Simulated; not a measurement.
A run of the program is set up as follows.

Contents of input.yaml:

```yaml
crystal:
  lattice:
    - [5.1487, 0.0, 0.0]
    - [0.0, 5.2023, 0.0]
    - [-0.8477618041, 0.0, 5.2551587544]
  atoms:
    - { symbol: Zr, position: [0.2762, 0.4603, 0.709] }
    - { symbol: Zr, position: [0.7238, 0.9603, 0.791] }
    - { symbol: Zr, position: [0.7238, 0.5397, 0.291] }
    - { symbol: Zr, position: [0.2762, 0.0397, 0.209] }
    - { symbol: O, position: [0.0694, 0.1685, 0.8463] }
    - { symbol: O, position: [0.9306, 0.6685, 0.6537] }
    - { symbol: O, position: [0.9306, 0.8315, 0.1537] }
    - { symbol: O, position: [0.0694, 0.3315, 0.3463] }
    - { symbol: O, position: [0.449, 0.7441, 0.9792] }
    - { symbol: O, position: [0.551, 0.2441, 0.5208] }
    - { symbol: O, position: [0.551, 0.2559, 0.0208] }
    - { symbol: O, position: [0.449, 0.7559, 0.4792] }
hamiltonian:
  xc: pbe
  pseudopotentials: { kind: paw }
  dispersion: d3bj
kpoints:
  mp_grid: { grid: [5, 5, 5] }
scf:
  occupations: { method: fermi_dirac, width: 0.05 }
output:
  forces: true
  stress: true
relax:
  f_tol: 0.01
  max_steps: 40
  cell: { stress_tol: 0.05 }
```

Potentials or basis: built-in PAW.

Command:

```sh
$ dft run input.yaml --threads 4 --pin off --max-ram 11264MiB --backend cpu --events-out ev --progress --plain --runs-dir out
```

Question: Predict the relaxed volume.

Answer: 11.78 Å³/atom.

Question: Estimate the relaxed cell.

Answer: a = 5.147 Å, b = 5.234 Å, c = 5.320 Å, α = 90.00°, β = 99.44°, γ = 90.00°.

Question: What does it give for the space group after relaxing (to 0.05 Å)?

Answer: P2_1/c (No. 14).

Question: Predict the band gap on the k mesh.

Answer: 3.67 eV.

The path:
| step | energy change (eV) | largest force (eV/Å) | volume (Å³) |
| --- | --- | --- | --- |
| 1 | 0.0000 | 0.1421 | 140.76 |
| 2 | -0.0059 | 0.0998 | 141.64 |
| 3 | -0.0086 | 0.0665 | 141.67 |
| 4 | -0.0110 | 0.0379 | 141.49 |
| 5 | -0.0118 | 0.0222 | 141.39 |
| 6 | -0.0119 | 0.0110 | 141.37 |
| 7 | -0.0120 | 0.0003 | 141.36 |
| 8 | -0.0146 | 0.0005 | 141.36 |
| 9 | -0.0145 | 0.0003 | 141.37 |
| 10 | -0.0146 | 0.0003 | 141.37 |

Caveat: odd divisions of the mesh miss points on the zone boundary, where band edges often lie, so the gap on the mesh can be too wide; the plane-wave basis is chosen anew once the cell has moved, so the energies of steps on either side of that aren't comparable; the pressure holds a Pulay correction of +0.7 GPa for the finite cutoff. A k mesh can miss the band edges.

The PBE+D3(BJ) cell relaxation behind this (12 atoms in its input) took 70 s on 4 threads of Intel Xeon at 2.7 GHz, with a peak memory of 0.71 GiB. The host was shared with other jobs. The program was a development build.
